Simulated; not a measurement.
LaC2:

```xyz
3
Lattice="-1.9670 1.9670 3.2860 1.9670 -1.9670 3.2860 1.9670 1.9670 -3.2860" Properties=species:S:1:pos:R:3 pbc="T T T"
La    0.0000    0.0000    0.0000
C     0.0000    0.0000    3.9235
C     0.0000    0.0000    2.6485
```

```yaml
Program: an electronic-structure code
Task: relaxation of cell and atoms
Functional: PBEsol
Potentials_or_basis: built-in PAW
Cutoff: "420 eV (not typed: the program's choice for these potentials)"
k_mesh: 10 × 10 × 10
Occupations: fermi-dirac, width 0.05 eV
Spin: no spin polarisation
```

At the start: volume 16.95 Å³/atom.

Task: Where does the relaxation end?

Result: It ends after 7 steps and the volume is 16.48 Å³/atom (-2.8 %); space group I4/mmm (No. 139, to 0.05 Å).

The path:
```tsv
step	energy change (eV)	largest force (eV/Å)	volume (Å³)
1	0.0000	1.2962	50.86
2	-0.0259	0.1524	49.58
3	-0.0264	0.0124	49.45
4	-0.0264	0.0006	49.46
5	-0.0248	0.0008	49.46
6	-0.0248	0.0000	49.43
7	-0.0248	0.0000	49.43
```

Final structure:
```cif
data_structure
_symmetry_space_group_name_H-M 'P 1'
_symmetry_Int_Tables_number 1
_cell_length_a 4.2703
_cell_length_b 4.2703
_cell_length_c 4.2703
_cell_angle_alpha 125.805
_cell_angle_beta 125.805
_cell_angle_gamma 80.209
_cell_volume 49.43
loop_
_atom_site_label
_atom_site_type_symbol
_atom_site_fract_x
_atom_site_fract_y
_atom_site_fract_z
_atom_site_occupancy
La1 La 0.00000 0.00000 0.00000 1
C1 C 0.59905 0.59905 0.00000 1
C2 C 0.40095 0.40095 0.00000 1
```

Caveat: the plane-wave basis is chosen anew once the cell has moved, so the energies of steps on either side of that aren't comparable; the PAW data sets come from PBE, with cores solved anew for the run's functional, which leaves a small shift of forces and pressure.

The PBEsol cell relaxation behind this (3 atoms in its input) took 20 s of wall time on 2 threads of Arm Neoverse V2, with a peak memory of 0.39 GiB. Command: `dft run input.yaml --threads 2 --pin off --max-ram 5632MiB --backend cpu --events-out ev --progress --plain --runs-dir out`. The host was shared, and the program was a development build.
